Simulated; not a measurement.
# GdNi (Cmcm): equation of state, part 2 of 2

## Step 4: Single point, PBEsol, collinear spin, ferromagnetic start, 20.25 Å³/atom (volume scaled by 0.98)

The input, input.yaml:

```yaml
crystal:
  lattice:
    - [1.8763217656, -5.1477170728, 0.0]
    - [1.8763217656, 5.1477170728, 0.0]
    - [0.0, 0.0, 4.1926702873]
  atoms:
    - { symbol: Gd, position: [0.14, 0.86, 0.75], spin: 7.0 }
    - { symbol: Gd, position: [0.86, 0.14, 0.25], spin: 7.0 }
    - { symbol: Ni, position: [0.428, 0.572, 0.75], spin: 1.0 }
    - { symbol: Ni, position: [0.572, 0.428, 0.25], spin: 1.0 }
hamiltonian:
  xc: pbesol
  pseudopotentials: { kind: paw }
magnetization:
  spin_polarized: true
kpoints:
  mp_grid: { grid: [8, 8, 6] }
scf:
  occupations: { method: fermi_dirac, width: 0.05 }
output:
  forces: true
  stress: true
  eigenvalues: true
```

Command:

```bash
dft run input.yaml --threads 2 --pin off --max-ram 5632MiB --backend cpu --events-out ev --progress --plain --runs-dir out
```

Wall time 40 s (2 threads of Arm Neoverse V1, shared host); peak memory 0.81 GiB.

The run converged. Its results:

| Quantity | Value |
| --- | --- |
| Free energy | -30067.4546 eV |
| Pressure | -3.1 GPa |
| Largest force | 0.192 eV/Å |
| Band gap on the k mesh | none (metal or under the smearing width) |
| Net moment | 14.42 μB per cell |
| Absolute moment | 14.56 μB per cell |
| Site moments | Gd +6.99; Ni -0.03 μB |

Caveat: spin-orbit coupling is left out, which moves the levels of the heavy elements; without U or exact exchange the f levels are misplaced, which can shift volumes; the PAW data sets come from PBE, with cores solved anew for the run's functional, which leaves a small shift of forces and pressure.

## Step 5: Single point, PBEsol, collinear spin, ferromagnetic start, 20.66 Å³/atom

Changes to input.yaml since step 4:

```diff
@@ -2,5 +2,5 @@
   lattice:
-    - [1.8763217656, -5.1477170728, 0.0]
-    - [1.8763217656, 5.1477170728, 0.0]
-    - [0.0, 0.0, 4.1926702873]
+    - [1.889, -5.1825, 0.0]
+    - [1.889, 5.1825, 0.0]
+    - [0.0, 0.0, 4.221]
   atoms:
```

Command:

```bash
dft run input.yaml --threads 2 --pin off --max-ram 5632MiB --backend cpu --events-out ev --progress --plain --runs-dir out
```

Run time: 43 s. Hardware: 2 threads of Arm Neoverse V1, shared host; peak memory 0.82 GiB.

The run converged. Its results:

- Free energy: -30067.4152 eV
- Pressure: -4.5 GPa
- Largest force: 0.236 eV/Å
- Band gap on the k mesh: none (metal or under the smearing width)
- Net moment: 14.42 μB per cell
- Absolute moment: 14.58 μB per cell
- Site moments: Gd +6.99; Ni -0.03 μB

Caveat: spin-orbit coupling is left out, which moves the levels of the heavy elements; without U or exact exchange the f levels are misplaced, which can shift volumes; the PAW data sets come from PBE, with cores solved anew for the run's functional, which leaves a small shift of forces and pressure.

## Step 6: Single point, PBEsol, collinear spin, ferromagnetic start, 21.07 Å³/atom (volume scaled by 1.02)

Changes to input.yaml since step 5:

```diff
@@ -2,5 +2,5 @@
   lattice:
-    - [1.889, -5.1825, 0.0]
-    - [1.889, 5.1825, 0.0]
-    - [0.0, 0.0, 4.221]
+    - [1.9015102984, -5.2168221923, 0.0]
+    - [1.9015102984, 5.2168221923, 0.0]
+    - [0.0, 0.0, 4.2489544571]
   atoms:
```

Potentials or basis: built-in PAW.

Command:

```bash
dft run input.yaml --threads 2 --pin off --max-ram 5632MiB --backend cpu --events-out ev --progress --plain --runs-dir out
```

It took 43 s on 2 threads of Arm Neoverse V1, shared host; peak memory 0.82 GiB.

The run converged. Its results:

| Item | Value |
| --- | --- |
| Free energy | -30067.3618 eV |
| Pressure | -5.8 GPa |
| Largest force | 0.276 eV/Å |
| Band gap on the k mesh | none (metal or under the smearing width) |
| Net moment | 14.43 μB per cell |
| Absolute moment | 14.59 μB per cell |
| Site moments | Gd +7.00; Ni -0.03 μB |

Caveat: spin-orbit coupling is left out, which moves the levels of the heavy elements; without U or exact exchange the f levels are misplaced, which can shift volumes; the PAW data sets come from PBE, with cores solved anew for the run's functional, which leaves a small shift of forces and pressure.

## Step 7: Single point, PBEsol, collinear spin, ferromagnetic start, 21.49 Å³/atom (volume scaled by 1.04)

Changes to input.yaml since step 6:

```diff
@@ -2,5 +2,5 @@
   lattice:
-    - [1.9015102984, -5.2168221923, 0.0]
-    - [1.9015102984, 5.2168221923, 0.0]
-    - [0.0, 0.0, 4.2489544571]
+    - [1.9138581138, -5.2506986103, 0.0]
+    - [1.9138581138, 5.2506986103, 0.0]
+    - [0.0, 0.0, 4.2765458435]
   atoms:
```

Potentials or basis: built-in PAW.

Command:

```bash
dft run input.yaml --threads 2 --pin off --max-ram 5632MiB --backend cpu --events-out ev --progress --plain --runs-dir out
```

The program printed:

```text
Warning: RAYON_NUM_THREADS=2 ignored (pool sized by the plan → 2); use --threads N
Engine: dft, aarch64-unknown-linux-gnu
Pseudopotentials: kind: paw
Pseudopotential: Gd, paw, valence charge 18, recommended cutoff 420 eV (normal), Gd.paw
Pseudopotential: Ni, paw, valence charge 18, recommended cutoff 420 eV (normal), Ni.paw
Functional definition: PBEsol
  exchange = pbesol_x
  correlation = pbesol_c
Crystal: 4 atoms, lattice volume = 85.951 Å³
[... 66 lines left out ...]
  atom   3  Ni    -0.00000000    -0.18259107     0.00000000
  atom   4  Ni     0.00000000     0.18259107     0.00000000
  max |Σ_I F_I| component: 0.00e0 eV/Å
--- Stress (GPa, compression-positive) ---
       -6.467502      -0.000000       0.000000
       -0.000000      -6.987756      -0.000000
        0.000000      -0.000000      -7.443745
  P = ⅓ Tr σ = -6.9663 GPa (-69.663 kbar)
--- Band table (eV; the first three rows and the last of 168) ---
  k-point 0 ↑: bands = ["-88.7350", "-88.7293", "-49.3075", "-49.2979", "-49.2796", "-49.2738", "-49.2678", "-49.2650", "-31.0933", "-31.0421", "-8.7461", "-8.6023", "-8.4292", "-8.3439", "-8.3392", "-8.3204", "7.5357", "9.3454", "9.3521", "9.3628", "9.3705", "9.3759", "9.3842", "9.3993", "9.4001", "9.4165", "9.4199", "9.4280", "9.4359", "9.4365", "9.4450", "10.6389", "11.0405", "11.3538", "11.4179", "11.7190", "12.1417", "12.4329", "12.5109", "12.5332", "12.6150", "12.7659", "14.6036", "14.6038", "14.7495", "15.5639", "15.7744", "16.0594", "16.7761", "17.2397", "18.0523", "18.4175", "18.8097"]
  k-point 1 ↑: bands = ["-88.7346", "-88.7297", "-49.3075", "-49.2990", "-49.2780", "-49.2734", "-49.2682", "-49.2655", "-31.0893", "-31.0450", "-8.7173", "-8.6062", "-8.4228", "-8.3782", "-8.3489", "-8.3471", "7.8474", "9.3478", "9.3493", "9.3575", "9.3702", "9.3788", "9.3879", "9.3960", "9.4022", "9.4148", "9.4284", "9.4332", "9.4346", "9.4393", "9.4431", "10.7003", "10.9792", "11.4680", "11.7410", "11.7710", "12.0441", "12.2254", "12.4964", "12.6187", "12.6771", "12.7651", "14.1632", "14.6717", "14.6780", "15.1417", "15.4141", "15.8788", "16.6083", "17.9246", "18.0420", "18.3076", "19.0980"]
  k-point 2 ↑: bands = ["-88.7335", "-88.7307", "-49.3068", "-49.3018", "-49.2743", "-49.2723", "-49.2693", "-49.2672", "-31.0788", "-31.0532", "-8.6401", "-8.6022", "-8.4665", "-8.4207", "-8.4058", "-8.3631", "8.6936", "9.3371", "9.3539", "9.3711", "9.3712", "9.3781", "9.3888", "9.4093", "9.4093", "9.4148", "9.4152", "9.4274", "9.4298", "9.4570", "9.4601", "10.6724", "10.9821", "11.5975", "11.8149", "11.9138", "11.9864", "12.0856", "12.4419", "12.7235", "12.7751", "13.1012", "13.2029", "14.5454", "14.6307", "14.7549", "14.9477", "15.3302", "16.8219", "17.8573", "18.4100", "18.6482", "19.7194"]
  k-point 83 ↓: bands = ["-88.7850", "-88.7850", "-49.3604", "-49.3604", "-49.3258", "-49.3258", "-49.3146", "-49.3146", "-27.9874", "-27.9874", "-6.5862", "-6.5862", "-6.0989", "-6.0989", "-6.0154", "-6.0154", "10.8231", "10.8231", "11.5494", "11.5494", "11.8034", "11.8034", "11.8529", "11.8529", "12.2691", "12.2691", "12.5111", "12.5111", "13.4338", "13.4338", "14.4877", "14.4877", "14.4994", "14.4994", "14.5623", "14.5623", "14.5635", "14.5635", "14.6316", "14.6316", "14.7002", "14.7002", "14.7019", "14.7019", "16.2704", "16.2704", "16.5508", "16.5508", "18.0973", "18.0973", "18.2447", "18.2447", "19.7373"]
```

Run time: 45 s. Hardware: 2 threads of Arm Neoverse V1, shared host; peak memory 0.83 GiB.

Results:

| Property | Result |
| --- | --- |
| Free energy | -30067.2958 eV |
| Pressure | -7.0 GPa |
| Largest force | 0.313 eV/Å |
| Band gap on the k mesh | none (metal or under the smearing width) |
| Net moment | 14.43 μB per cell |
| Absolute moment | 14.60 μB per cell |
| Site moments | Gd +7.00; Ni -0.03 μB |

Caveat: spin-orbit coupling is left out, which moves the levels of the heavy elements; without U or exact exchange the f levels are misplaced, which can shift volumes; the PAW data sets come from PBE, with cores solved anew for the run's functional, which leaves a small shift of forces and pressure.

## Step 8: Single point, PBEsol, collinear spin, ferromagnetic start, 21.90 Å³/atom (volume scaled by 1.06)

Changes to input.yaml since step 7:

```diff
@@ -2,5 +2,5 @@
   lattice:
-    - [1.9138581138, -5.2506986103, 0.0]
-    - [1.9138581138, 5.2506986103, 0.0]
-    - [0.0, 0.0, 4.2765458435]
+    - [1.9260486216, -5.2841434522, 0.0]
+    - [1.9260486216, 5.2841434522, 0.0]
+    - [0.0, 0.0, 4.3037857234]
   atoms:
```

Command:

```bash
dft run input.yaml --threads 2 --pin off --max-ram 5632MiB --backend cpu --events-out ev --progress --plain --runs-dir out
```

Run time: 46 s. Hardware: 2 threads of Arm Neoverse V1, shared host; peak memory 0.83 GiB.

It converged, with:

| Item | Value |
| --- | --- |
| Free energy | -30067.2185 eV |
| Pressure | -8.0 GPa |
| Largest force | 0.346 eV/Å |
| Band gap on the k mesh | none (metal or under the smearing width) |
| Net moment | 14.43 μB per cell |
| Absolute moment | 14.61 μB per cell |
| Site moments | Gd +7.00; Ni -0.03 μB |

Caveat: spin-orbit coupling is left out, which moves the levels of the heavy elements; without U or exact exchange the f levels are misplaced, which can shift volumes; the PAW data sets come from PBE, with cores solved anew for the run's functional, which leaves a small shift of forces and pressure.

## Step 9: Equation of state, PBEsol, collinear spin, ferromagnetic start

Potentials or basis: built-in PAW.

No new run: the results of the series are fitted here.

What came out:

- Equilibrium volume: 19.48 Å³/atom (rough: see the caveat)
- Bulk modulus at fixed shape and positions: 86 GPa (rough)

Energy against volume, from the lowest point:
| volume (Å³/atom) | energy (meV/atom) |
| --- | --- |
| 19.422 | 0.00 |
| 19.835 | 1.64 |
| 20.248 | 7.60 |
| 20.661 | 17.44 |
| 21.074 | 30.79 |
| 21.488 | 47.29 |
| 21.901 | 66.62 |

Caveat: the minimum lies near or beyond the end of the volumes run; the cell was scaled at fixed shape and fractional positions, which overstates the stiffness of a crystal with free parameters, most of all of layers and chains; spin-orbit coupling is left out, which moves the levels of the heavy elements; without U or exact exchange the f levels are misplaced, which can shift volumes.
